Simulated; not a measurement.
**H₈PtO₆, one structure, two calculations**

Cell: a computed structure from the Materials Project (it need not be an observed phase), taken as it stands.

```
CELL_PARAMETERS angstrom
5.56104 0.00000 0.00000
0.85119 5.61463 0.00000
0.62189 0.00683 7.31831
ATOMIC_POSITIONS crystal
H 0.61106 0.88680 0.84503
H 0.47429 0.16651 0.84103
H 0.13575 0.38065 0.64321
H 0.89199 0.25883 0.74364
H 0.24654 0.91087 0.25077
H 0.53010 0.82898 0.15067
H 0.15004 0.47753 0.33385
H 0.86782 0.62210 0.35066
H 0.53787 0.56036 0.00151
H 0.43666 0.45519 0.51263
H 0.37821 0.23076 0.08562
H 0.75410 0.60575 0.59227
H 0.02893 0.94554 0.98352
H 0.16427 0.84804 0.71296
H 0.85368 0.17548 0.21186
H 0.94672 0.02696 0.48487
Pt 0.49853 0.99770 0.50535
Pt 0.99997 0.50067 0.00493
O 0.59392 0.03520 0.76429
O 0.96161 0.40986 0.74143
O 0.40893 0.96459 0.24214
O 0.03765 0.59590 0.26519
O 0.64906 0.68262 0.01642
O 0.31489 0.34054 0.51241
O 0.35337 0.34144 0.98135
O 0.66471 0.65519 0.48390
O 0.13417 0.80190 0.92391
O 0.18060 0.87598 0.57544
O 0.87726 0.19124 0.07402
O 0.81010 0.12959 0.42611
```

Atoms are numbered from 1 in the order listed; like atoms form one site, named after its first atom.

First run. All values are calculated (DFT, PBE, plane waves and PAW, scalar-relativistic, 420 eV cutoff, Γ-centred 5×4×4 k-points, Fermi–Dirac smearing 0.02 eV), not measured.

| site | atom | V_zz (10²¹ V/m²) | η |
| --- | --- | --- | --- |
| H3 | 3 | 0.44 | 0.43 |
| H6 | 6 | 0.55 | 0.46 |
| H12 | 12 | 3.39 | 0.08 |
| Pt17 | 17 | -29.7 | 0.70 |
| Pt18 | 18 | -26.5 | 0.55 |
| O20 | 20 | -11.70 | 0.45 |
| O21 | 21 | -11.78 | 0.37 |
| O22 | 22 | -12.36 | 0.31 |
| O24 | 24 | -10.64 | 0.59 |
| O25 | 25 | -12.11 | 0.63 |
| O26 | 26 | -11.27 | 0.78 |
| O27 | 27 | -12.41 | 0.80 |
| O29 | 29 | -12.77 | 0.81 |
| O30 | 30 | -12.70 | 0.73 |

Second run. The same atoms and settings, except that the functional is r2SCAN and the cutoff is 500 eV.

(1) What does the second run give?

Answers

(1) 

| site | atom | V_zz | η | change of V_zz |
| --- | --- | --- | --- | --- |
| H3 | 3 | 0.33 | 0.56 | -0.11 |
| H6 | 6 | 0.45 | 0.56 | -0.10 |
| H12 | 12 | 3.31 | 0.08 | -0.08 |
| Pt17 | 17 | -29.7 | 0.70 | +0.01 |
| Pt18 | 18 | -26.5 | 0.54 | +0.04 |
| O20 | 20 | -11.91 | 0.47 | -0.21 |
| O21 | 21 | -12.01 | 0.39 | -0.23 |
| O22 | 22 | -12.55 | 0.31 | -0.19 |
| O24 | 24 | -10.77 | 0.59 | -0.13 |
| O25 | 25 | -12.40 | 0.62 | -0.29 |
| O26 | 26 | -11.61 | 0.76 | -0.34 |
| O27 | 27 | -12.77 | 0.78 | -0.36 |
| O29 | 29 | -13.10 | 0.79 | -0.33 |
| O30 | 30 | -13.07 | 0.72 | -0.37 |

The largest change of V_zz is on O30, from -12.70 to -13.07. The whole tensor moves most on Pt17, by 0.62 along its most changed direction. In per cent, |V_zz| changes by -19 to -2 on H, 0 on Pt, +1 to +3 on O (all sites that start above 0.5). The table leaves out 16 of the 30 sites, with |V_zz| up to 13.13; their tensors move by 0.33 at most along any direction. The statements above cover all sites.

Spin–orbit coupling is left out, which by the program's warning shifts gradients at and beside heavy atoms such as Pt by some per cent, and by up to a factor of two. The lattice is static: at room temperature water may turn and average the couplings of its hydrogen.
For the first run: The largest force is 0.3 eV/Å, so the atoms aren't at the calculated equilibrium and relaxing them would move these values.
For the second run: At this cell the r2SCAN pressure is -6 GPa, so with r2SCAN the cell would shrink if it were relaxed. The entry's cell may itself be off. The largest force is 0.7 eV/Å, so the atoms aren't at the calculated equilibrium and relaxing them would move these values. With these PAW files V_zz is typically within 2 to 3 % of all-electron values, but misses above 10 % occur on Pt.

Run times: of two timed runs behind this (inputs of 30 atoms), the shorter needed 1.7 min of wall time and the longer 3.6 min, on one thread of Intel Xeon Platinum 8259CL (Skylake/Cascade Lake). Launch command: `dft run input.yaml --threads 1 --pin off --max-ram 2560MiB --backend cpu --events-out ev --progress --plain --runs-dir out`. The hosts were shared, and the program was a development build.
